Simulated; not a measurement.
AgI:

```xyz
2
Lattice="0.0000 3.2365 3.2365 3.2365 0.0000 3.2365 3.2365 3.2365 0.0000" Properties=species:S:1:pos:R:3 pbc="T T T"
I     4.8548    4.8548    4.8548
Ag    0.0000    0.0000    0.0000
```

Measurements of this composition are mostly on another form, of space group No. 229.

Base run:

* Program: an electronic-structure code
* Functional: PBEsol
* Potentials or basis: all-electron LAPW, scalar-relativistic
* Cutoff: 251 eV (chosen from the basis error)
* Basis error allowed: 0.001 eV/atom
* k mesh: 7 × 7 × 7
* Occupations: fermi-dirac, width 0.05 eV
* Spin: no spin polarisation
* Hubbard terms: Ag d U = 4 eV

Its results: band gap on the k mesh 1.65 eV, direct; pressure 0.2 GPa.

Q: The run is repeated on the same cell with these changes: hubbard terms from Ag d U = 4 eV to Ag d U = 6 eV. What comes out?

A: Band gap on the k mesh 1.80 eV, direct; pressure 0.5 GPa.

Caveats: U is the effective U less J, on atomic orbitals that reach past the spheres; spin-orbit coupling is left out, which moves the levels of the heavy elements.

Run times: of two timed runs behind this (inputs of 2 atoms), the shorter needed 11 s of wall time and the longer 12 s, on one thread of Intel Xeon Platinum 8488C (Sapphire Rapids). The hosts were shared with other jobs. The program was a development build.
